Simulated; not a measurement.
Crystal: EuCd.

```
Eu Cd
1.0
     3.91685    0.00000    0.00000
     0.00000    3.91685    0.00000
     0.00000    0.00000    3.91685
Eu Cd
1 1
Cartesian
  1.9584 1.9584 1.9584
  0.0000 0.0000 0.0000
```

The cell comes from a database or a generator and needn't be the stable form of this composition.

Alike in all runs: program unnamed; functional PBE; potentials or basis built-in PAW; cutoff 420 eV (not typed: the program's choice for these potentials); k mesh 7 × 7 × 7; occupations fermi-dirac, width 0.05 eV.

The same cell was started in several ways:

```csv
start,free energy over the lowest (meV/atom),net moment (μB),site or absolute moments (μB),gap
"collinear spin, random start of up to 1.18 μB",0.0,-7.07,Eu -6.83; Cd -0.03,none (metal or under the smearing width)
"collinear spin, ferromagnetic start of up to 7 μB",0.0,7.07,Eu +6.83; Cd +0.03,none (metal or under the smearing width)
no spin polarisation,3524.3,-,-,none (metal or under the smearing width)
```

Allowing spin polarisation gains 3524 meV/atom. A still lower state may exist.

Caveats: without U or exact exchange the f levels are misplaced, which can close gaps and shift moments and volumes; spin-orbit coupling is left out, which moves the levels of the heavy elements (some runs).

Cost: 3 timed runs behind this (PBE single point; inputs of 2 atoms) took 0.9 to 2 s of wall time each, on 2 threads of Intel Xeon 6975P-C (Granite Rapids). Launch command: `dft run input.yaml --threads 2 --pin off --max-ram 5632MiB --backend cpu --events-out ev --progress --plain --runs-dir out`. The hosts were shared, and the program was a development build.
